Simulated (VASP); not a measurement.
The system is Co.

```
Co
1.0
    -1.40232    1.40232    1.40232
     1.40232   -1.40232    1.40232
     1.40232    1.40232   -1.40232
Co
1
Direct
  0.00000 0.00000 0.00000
```

This isn't the form of Co at room conditions, which is hcp.

```yaml
Program: VASP 6.6.1
Task: single point
Functional: PBE
Potentials_or_basis: VASP PAW PBE potentials, release 64 (Co)
Cutoff: 520 eV
k_mesh: 13 × 13 × 13
Occupations: fermi-dirac, width 0.05 eV
Spin: collinear spin, ferromagnetic start
Starting_moments: "[2.0] μB"
```

On this cell: pressure -0.3 GPa; net moment 1.69 μB per cell; site moments Co +1.71 μB; band gap on the k mesh none (metal or under the smearing width).

The same run follows on a disturbed copy (cell strained at random at fixed volume):

```
Co
1.0
    -1.41629    1.38362    1.42624
     1.41255   -1.37173    1.41061
     1.41314    1.36858   -1.41436
Co
1
Cartesian
  0.0017 -0.0097 -0.0103
```

Q: What does the disturbed cell give?

A: The energy (extrapolated to zero smearing) moves by -0.6 meV/atom; pressure -0.3 GPa; net moment 1.69 μB per cell; site moments Co +1.71 μB; band gap on the k mesh none (metal or under the smearing width).

Stress tensor (GPa, compression positive):
```
 0.12  0.31  0.35
 0.31 -1.23 -1.17
 0.35 -1.17  0.32
```

Timing: of two timed runs behind this (PBE single point), the shorter needed 18 s of wall time and the longer 3.4 min, on one MPI rank of Intel Xeon Platinum 8559C (Emerald Rapids). Launch command: `mpirun -np 1 vasp_std > vasp.out`. The hosts were shared, so the times are rough.
